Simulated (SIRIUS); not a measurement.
# ZrC (Fm-3m) in SIRIUS: equation of state

How stiff is ZrC in PBEsol, and what volume does it want? The cell is scaled to several volumes.

Program: SIRIUS 7.10.0. These are calculated values, not measurements. Logs are shortened: lines on timing, memory, paths and dates and some standing lists are left out, and cuts for length are marked. The log counts tension as positive stress, the text compression.

**1. The crystal as given**

Symmetry: Fm-3m, No. 225, cubic system. The conventional cell has a = 4.730 Å, b = 4.730 Å, c = 4.730 Å, α = 90.00°, β = 90.00°, γ = 90.00°. Around Zr (site symmetry m-3m) lie 6 C at 2.37 Å. C (site symmetry m-3m) has 6 Zr at 2.37 Å as nearest neighbours.

**2. Single point, PBEsol, 12.43 Å³/atom (volume scaled by 0.94)**

Input file sirius.json:

```json
{
  "control": {
    "processing_unit": "cpu",
    "verbosity": 2,
    "num_bands_to_print": 15,
    "print_forces": true,
    "print_stress": true
  },
  "parameters": {
    "electronic_structure_method": "pseudopotential",
    "xc_functionals": ["XC_GGA_X_PBE_SOL", "XC_GGA_C_PBE_SOL"],
    "gk_cutoff": 9.1,
    "pw_cutoff": 18.2,
    "ngridk": [10, 10, 10],
    "shiftk": [0, 0, 0],
    "smearing": "fermi_dirac",
    "smearing_width": 0.0018374661,
    "num_bands": 15,
    "num_mag_dims": 0,
    "num_dft_iter": 100,
    "energy_tol": 1e-08,
    "density_tol": 1e-06
  },
  "iterative_solver": {
    "type": "davidson",
    "min_tolerance": 1e-09,
    "tolerance_scale": [0.1, 0.25]
  },
  "mixer": {
    "type": "anderson",
    "beta": 0.7,
    "max_history": 8
  },
  "settings": {
    "tol_ne": 1e-10,
    "pseudo_grid_cutoff": 6.5
  },
  "unit_cell": {
    "lattice_vectors": [
      [0.0, 4.377968475148, 4.377968475148],
      [4.377968475148, 0.0, 4.377968475148],
      [4.377968475148, 4.377968475148, 0.0]
    ],
    "atom_coordinate_units": "lattice",
    "atom_types": ["Zr", "C"],
    "atom_files": {
      "Zr": "Zr.json",
      "C": "C.json"
    },
    "atoms": {
      "Zr": [
        [0.5, 0.5, 0.5]
      ],
      "C": [
        [0.0, 0.0, 0.0]
      ]
    }
  }
}
```

Potentials or basis: PseudoDojo 0.4.1 PBEsol standard (scalar relativistic).

Launch:

```bash
$ upf_to_json Zr.upf
$ upf_to_json C.upf
$ OMP_NUM_THREADS=1 sirius.scf --input=sirius.json --output=out.json --task=0
```

The log of the run:

```text
[info] SIRIUS version : 7.10.0
[info] number of MPI ranks           : 1
[info] MPI grid                      : 1 1
[info] maximum number of OMP threads : 1
[fft] FFT context for density and potential
[fft] =====================================
[fft]   comm size                             : 1
[fft]   plane wave cutoff                     : 18.2
[fft]   grid size                             : 40 40 40   total : 64000
[fft]   grid limits                           : -19 20   -19 20   -19 20
[fft]   number of G-vectors within the cutoff : 8481
[fft]   local number of G-vectors             : 8481
[fft]   number of G-shells                    : 486
[fft] FFT context for coarse grid
[fft] =====================================
[fft]   comm size                             : 1
[fft]   plane wave cutoff                     : 18.2
[fft]   grid size                             : 40 40 40   total : 64000
[fft]   grid limits                           : -19 20   -19 20   -19 20
[fft]   number of G-vectors within the cutoff : 8481
[fft]   local number of G-vectors             : 8481
[fft]   number of G-shells                    : 486
[unit cell] lattice vectors
[unit cell]   a1 :       0.0000000000      4.3779684751      4.3779684751
[unit cell]   a2 :       4.3779684751      0.0000000000      4.3779684751
[unit cell]   a3 :       4.3779684751      4.3779684751      0.0000000000
[unit cell] reciprocal lattice vectors
[unit cell]   b1 :      -0.7175914289      0.7175914289      0.7175914289
[unit cell]   b2 :       0.7175914289     -0.7175914289      0.7175914289
[unit cell]   b3 :       0.7175914289      0.7175914289     -0.7175914289
[unit cell] unit cell volume :       167.82161093 [a.u.^3]
[unit cell] 1/sqrt(omega)    :         0.07719267
[unit cell] MT volume        :         0.00000000 ( 0.00%)
[unit cell] IT volume        :       167.82161093 (100.00%)
[unit cell] number of atom types : 2
[unit cell] type id : 0 symbol : Zr mt_radius :  16.030000 num_atoms : 1
[unit cell] type id : 1 symbol :  C mt_radius :  12.470000 num_atoms : 1
[unit cell] total number of atoms : 2
[unit cell] number of symmetry classes : 2
[unit cell] number of PAW atoms : 0
[unit cell] atom id  type id  class id             position                      vector_field
[unit cell] ------------------------------------------------------------------------------------------
[unit cell]      0        0        0      0.50000   0.50000   0.50000      0.00000   0.00000   0.00000
[unit cell]      1        1        1      0.00000   0.00000   0.00000      0.00000   0.00000   0.00000
[unit cell] atom id         position (Cartesian, a.u.)
[unit cell] ---------------------------------------------
[unit cell]      0       4.377968    4.377968    4.377968
[unit cell]      1       0.000000    0.000000    0.000000
[unit cell] class id : 0 atom id : 0
[unit cell] class id : 1 atom id : 1
[unit cell] minimum bond length:     4.377968
[unit cell] total number of pseudo wave-functions: 14
[sym] space group number   : 225
[sym] international symbol : Fm-3m
[sym] Hall symbol          : -F 4 2 3
[sym] space group transformation matrix :
[sym]   0.0000  0.5000  0.5000
[sym]   0.5000  0.0000  0.5000
[sym]   0.5000  0.5000  0.0000
[sym] space group origin shift :
[sym]   0.0000  0.0000 -0.0000
[sym] number of space group operations  : 48
[... 208 lines left out ...]
[find] | SCF iteration   3 out of 100|
[diagonalize] iterative solver tolerance (occupied, empty): 0.000134834 0.000134834
[diagonalize] average number of iterations: 2.08511
[find] Total energy                   :     -56.66954415 (Ha),    -113.33908830 (Ry)
[find] Free energy (E-TS)             :     -56.66963880 (Ha),    -113.33927760 (Ry)
[find] band gap (eV)                  :       0.00000000
[find] Efermi                         :       0.57613173
[find] iteration : 3, RMS : 1.661648536486e-03, energy difference : -4.548158924678e-05
[find] Hartree energy of density residual : 2.754837805436e-04
[find] | SCF iteration   4 out of 100|
[diagonalize] iterative solver tolerance (occupied, empty): 3.37086e-05 3.37086e-05
[... 47 lines left out ...]
[find] Free energy (E-TS)             :     -56.66985099 (Ha),    -113.33970197 (Ry)
[find] band gap (eV)                  :       0.00000000
[find] Efermi                         :       0.57391984
[find] iteration : 9, RMS : 6.768167669403e-07, energy difference : -1.072786659506e-08
[find] Hartree energy of density residual : 4.461225540788e-11
[find] | SCF iteration  10 out of 100|
[diagonalize] iterative solver tolerance (occupied, empty): 8.22964e-09 8.22964e-09
[diagonalize] average number of iterations: 2.97872
[find] Total energy                   :     -56.66976093 (Ha),    -113.33952187 (Ry)
[find] Free energy (E-TS)             :     -56.66985099 (Ha),    -113.33970197 (Ry)
[find] band gap (eV)                  :       0.00000000
[find] Efermi                         :       0.57391791
[find] iteration : 10, RMS : 3.497723000895e-07, energy difference : -3.246448443406e-09
[find] Hartree energy of density residual : 2.802629781260e-11
[find] bands are converged : true
[find] iterative solver converged : false
[find] +------------------------------+
[find] | SCF iteration  11 out of 100|
[find] +------------------------------+
[diagonalize] iterative solver tolerance (occupied, empty): 2.05741e-09 2.05741e-09
[diagonalize] average number of iterations: 2.17021
[diagonalize] Lowest band energies
[diagonalize] ik:    0   -1.184324   -0.365211   -0.365211   -0.365211    0.152717    0.609118    0.609118    0.609118    0.612541    0.612541    0.612541    0.681074    0.681074    0.859217    0.960667
[diagonalize] ik:    1   -1.183888   -0.369078   -0.365537   -0.365537    0.161736    0.558533    0.569764    0.569764    0.627265    0.627265    0.644887    0.724001    0.724001    0.876260    0.984630
[diagonalize] ik:    2   -1.182743   -0.378848   -0.366383   -0.366383    0.186390    0.498599    0.523937    0.523937    0.652688    0.652688    0.666940    0.796742    0.796742    0.910933    1.041081
[diagonalize] ik:    3   -1.181315   -0.390302   -0.367419   -0.367419    0.220709    0.441369    0.488697    0.488697    0.689775    0.689775    0.693940    0.872153    0.872153    0.919637    1.089238
[diagonalize] ik:    4   -1.180149   -0.399135   -0.368248   -0.368248    0.256426    0.393678    0.466922    0.466922    0.728447    0.728447    0.735748    0.871825    0.936256    0.936256    1.100372
[diagonalize] ...
[diagonalize] ik:   42   -1.178377   -0.388903   -0.388271   -0.374601    0.228398    0.447212    0.486648    0.496285    0.667144    0.730134    0.785000    0.855472    0.879373    1.054767    1.063210
[diagonalize] ik:   43   -1.178181   -0.395259   -0.379456   -0.377888    0.203773    0.492674    0.495958    0.534144    0.605434    0.778322    0.784295    0.793334    0.884268    1.003024    1.032995
[diagonalize] ik:   44   -1.178561   -0.391797   -0.383066   -0.375261    0.227254    0.449928    0.486200    0.493617    0.664329    0.735622    0.788463    0.824374    0.900262    1.026105    1.085232
[diagonalize] ik:   45   -1.178321   -0.390058   -0.385763   -0.376500    0.227673    0.453654    0.485029    0.492035    0.697376    0.698645    0.790628    0.859868    0.861696    1.053813    1.093576
[diagonalize] ik:   46   -1.178175   -0.390493   -0.384459   -0.378489    0.220331    0.480483    0.485484    0.488284    0.664860    0.730727    0.793564    0.831535    0.864566    1.061303    1.076275
[find] Charges and magnetic moments
[find] --------------------------------------------------------------------------------
[find] total charge          : 16.000000
[find] Energy
[find] --------------------------------------------------------------------------------
[find] valence_eval_sum               :      -1.31307451
[find] <rho|V^{XC}>                   :     -10.68962201
[find] <rho|E^{XC}>                   :     -12.12919103
[find] <mag|B^{XC}>                   :       0.00000000
[find] <rho|V^{H}>                    :      12.10579006
[find] one-electron contribution      :      -2.72924257 (Ha),      -5.45848513 (Ry)
[find] hartree contribution           :       6.05289503
[find] xc contribution                :     -12.12919103
[find] ewald contribution             :     -47.86422593
[find] PAW contribution               :       0.00000000
[find] smearing (-TS)                 :      -0.00009005
[find] SCF correction                 :       0.00000355
[find] Total energy                   :     -56.66976093 (Ha),    -113.33952187 (Ry)
[find] Free energy (E-TS)             :     -56.66985099 (Ha),    -113.33970197 (Ry)
[find] band gap (eV)                  :       0.00000000
[find] Efermi                         :       0.57391803
[find] iteration : 11, RMS : 7.727447426741e-08, energy difference : 5.295319738252e-10
[find] Hartree energy of density residual : 9.631850341990e-13
[find] bands are converged : true
[find] iterative solver converged : true
[find] converged after 12 SCF iterations!
[find] Charges and magnetic moments
[find] --------------------------------------------------------------------------------
[find] total charge          : 16.000000
[find] Energy
[find] --------------------------------------------------------------------------------
[find] valence_eval_sum               :      -1.31307451
[find] <rho|V^{XC}>                   :     -10.68962201
[find] <rho|E^{XC}>                   :     -12.12919103
[find] <mag|B^{XC}>                   :       0.00000000
[find] <rho|V^{H}>                    :      12.10579006
[find] one-electron contribution      :      -2.72924257 (Ha),      -5.45848513 (Ry)
[find] hartree contribution           :       6.05289503
[find] xc contribution                :     -12.12919103
[find] ewald contribution             :     -47.86422593
[find] PAW contribution               :       0.00000000
[find] smearing (-TS)                 :      -0.00009005
[find] SCF correction                 :       0.00000355
[find] Total energy                   :     -56.66976093 (Ha),    -113.33952187 (Ry)
[find] Free energy (E-TS)             :     -56.66985099 (Ha),    -113.33970197 (Ry)
[find] band gap (eV)                  :       0.00000000
[find] Efermi                         :       0.57391803
[ground_state] === stress tensor components [kbar] ===
[ground_state] === stress_kin ===
[ground_state] -21574.064714   -0.000000    0.000000
[ground_state]    -0.000000-21574.064714    0.000000
[ground_state]     0.000000    0.000000-21574.064714
[ground_state] === stress_har ===
[ground_state] -3537.134774   -0.000000    0.000000
[ground_state]    -0.000000-3537.134774    0.000000
[ground_state]     0.000000    0.000000-3537.134774
[ground_state] === stress_ewald ===
[ground_state] 27970.453325    0.000000    0.000000
[ground_state]     0.00000027970.453325   -0.000000
[ground_state]     0.000000   -0.00000027970.453325
[ground_state] === stress_vloc ===
[ground_state]  4100.025511    0.000000    0.000000
[ground_state]     0.000000 4100.025511   -0.000000
[ground_state]     0.000000   -0.000000 4100.025511
[ground_state] === stress_xc ===
[ground_state] -2465.840566   -0.000000   -0.000000
[ground_state]    -0.000000-2465.840566    0.000000
[ground_state]    -0.000000    0.000000-2465.840566
[ground_state] === stress_core ===
[ground_state]  8089.209256    0.000000   -0.000000
[ground_state]     0.000000 8089.209256   -0.000000
[ground_state]    -0.000000   -0.000000 8089.209256
[ground_state] === stress_nonloc ===
[ground_state] -12641.742881   -0.000000    0.000000
[ground_state]    -0.000000-12641.742881    0.000000
[ground_state]     0.000000    0.000000-12641.742881
[ground_state] === stress_us_nl ===
[ground_state] -12641.742881   -0.000000    0.000000
[ground_state]    -0.000000-12641.742881    0.000000
[ground_state]     0.000000    0.000000-12641.742881
[ground_state] === stress_total ===
[ground_state]   -59.094843   -0.000000    0.000000
[ground_state]    -0.000000  -59.094843    0.000000
[ground_state]     0.000000    0.000000  -59.094843
[ground_state] ==== total Forces in Ha/bohr =====
[ground_state] atom:    0, force:       0.0000000      0.0000000      0.0000000
[... 14 lines left out ...]
[ground_state] atom:    0, force:       0.0000000      0.0000000      0.0000000
[ground_state] atom:    1, force:       0.0000000      0.0000000      0.0000000
[~DFT_ground_state] local op. applied: 19849
[~DFT_ground_state] evp. work count: 5451.93
[~DFT_ground_state] number of iterative solver steps: 1551
```

It took 41 s on 1 thread of Arm Neoverse V1, shared host; peak memory 0.33 GiB.

What came out:

- Free energy: -1542.0652 eV
- Pressure: 5.9 GPa
- Band gap on the k mesh: none (metal or under the smearing width)

(Continued in part 2 of 2.)
